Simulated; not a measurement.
Input and command of a plane-wave DFT calculation:

```yaml
crystal:
  lattice:
    - [9.2045659271, 0.0, 0.0]
    - [-2.3011414818, 3.9856939618, 0.0]
    - [0.0, 0.0, 5.3728561119]
  atoms:
    - { symbol: Ba, position: [0.1666666667, 0.6666666667, 0.9999694369] }
    - { symbol: Ba, position: [0.6666666667, 0.6666666667, 0.9999694369] }
    - { symbol: Ga, position: [0.5, 0.0, 0.5872129799] }
    - { symbol: Ga, position: [0.0, 0.0, 0.5872129799] }
    - { symbol: Sn, position: [0.3333333333, 0.3333333333, 0.4568469629] }
    - { symbol: Sn, position: [0.8333333333, 0.3333333333, 0.4568469629] }
    - { symbol: H, position: [0.0, 0.0, 0.9122706203] }
basis:
  ecutwfc: 420
kpoints:
  mp_grid: { grid: [6, 6, 4] }
hamiltonian:
  xc: pbe
scf:
  occupations: { method: gaussian, width: 0.1 }
output:
  forces: true
  stress: true
  eigenvalues: true
relax:
  adjacent_minimum: "off"
  f_tol: 0.0325
  max_steps: 70
  cell: { stress_tol: 0.24 }
```

```bash
dft run input.yaml --threads 2 --pin off --max-ram 5120MiB --backend cpu --events-out ev --progress --plain --runs-dir out
```

Processor: Arm Neoverse V1, 2 threads, on a host shared with other jobs.

Problem. Estimate time, memory and problem size.

Solution. About 3.4 min on 2 threads of Arm Neoverse V1, with other jobs on the host, peak memory 0.7 GiB. It solves 45 bands at 56 k points (the mesh reduced by the symmetry that the task leaves, which can be less than the crystal's) with about 3833 plane waves (on the last cell), in 52 SCF iterations over 6 ionic steps.
